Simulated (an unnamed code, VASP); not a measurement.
Two plane-wave programs on NiO2

The input INCAR:

```
ALGO = Normal ; EDIFF = 1E-7
ENCUT = 520 ; GGA = PE
ISIF = 2 ; ISMEAR = -1
ISPIN = 2 ; LASPH = True
LCHARG = False ; LMAXMIX = 4
LORBIT = 11 ; LREAL = False
LWAVE = False ; MAGMOM = 1 0 0
NBANDS = 22 ; NELM = 120
PREC = Accurate ; SIGMA = 0.05
```

KPOINTS

```
k-points
0
Gamma
  11 11 6
```

File POSCAR:

```
NiO2
1.0
    2.8536738767      0.0000000000      0.0000000000
   -1.4268369384      2.4713540714      0.0000000000
    0.0000000000      0.0000000000      4.7088503682
Ni O
1 2
Direct
    0.0000000000      0.0000000000      0.5000000000
    0.3333333333      0.6666666667      0.2939610000
    0.6666666667      0.3333333333      0.7060390000
```

File input.yaml:

```yaml
crystal:
  lattice:
    - [2.8536738767, 0.0, 0.0]
    - [-1.4268369384, 2.4713540714, 0.0]
    - [0.0, 0.0, 4.7088503682]
  atoms:
    - { symbol: Ni, position: [0.0, 0.0, 0.5], spin: 1.0 }
    - { symbol: O, position: [0.3333333333, 0.6666666667, 0.293961] }
    - { symbol: O, position: [0.6666666667, 0.3333333333, 0.706039] }
hamiltonian:
  xc: pbe
  pseudopotentials: { kind: paw }
magnetization:
  spin_polarized: true
kpoints:
  mp_grid: { grid: [11, 11, 6] }
scf:
  occupations: { method: fermi_dirac, width: 0.05 }
output:
  forces: true
  stress: true
  eigenvalues: true
  write_density: true
  write_potential: true
  elf: true
  volumetric_format: npy
```

Change from the starting cell: volume scaled by 1.06.

Alike in both runs: task single point; functional PBE; k mesh 11 × 11 × 6; occupations fermi-dirac, width 0.05 eV; collinear spin, ferromagnetic start.

|  | VASP | unnamed code |
| --- | --- | --- |
| version | VASP 6.6.1 | unnamed code |
| potentials or method | VASP PAW PBE potentials, release 64 (Ni, O) | unnamed-code PAW |
| plane-wave cutoff (eV) | 520 | 420 |
| valence electrons in the cell | 22 | 30 |

|  | VASP | unnamed code | unnamed code less VASP |
| --- | --- | --- | --- |
| gap on the k mesh at the Fermi level (eV) | 0.87 | 0.90 | +0.025 |
| least direct gap on the mesh (eV) | 1.10 | 1.12 | +0.029 |
| pressure (GPa) | -6.4 | -7.2 | -0.72 |
| largest component of the traceless stress (GPa) | 1.11 | 1.38 | +0.264 |
| rms of the force components (eV/Å) | 0.319 | 0.350 | +0.0307 |
| net moment per atom (μB) | 0.00 | 0.00 | 0.000 |

Atom by atom the forces differ by 0.031 eV/Å (rms over components). The two sets of potentials don't hold the same shells in valence.

Caveats: an odd mesh through Γ misses points on the zone boundary, where band edges often lie (VASP); odd divisions of the mesh miss points on the zone boundary, where band edges often lie, so the gap on the mesh can be too wide (unnamed code); the pressure holds a Pulay correction of +0.8 GPa for the finite cutoff (unnamed code); the starting moments weren't kept (unnamed code).

Time and hardware:

|  | VASP | unnamed code |
| --- | --- | --- |
| wall time | not given | 9.1 s |
| run on | 1 core | 1 thread |
| processor | Intel Xeon Platinum 8488C (Sapphire Rapids) | Intel Xeon at 2.3 GHz |
| launch command | `mpirun -np 1 vasp_std > vasp.out` | `dft run input.yaml --threads 1 --pin off --max-ram 3584MiB --backend cpu --events-out ev --progress --plain --runs-dir out` |

Each time is that of a single run on a host shared with other jobs, which can slow it. A run may also have computed things that aren't shown. The unnamed code was a development build. These times show the scale of the cost.
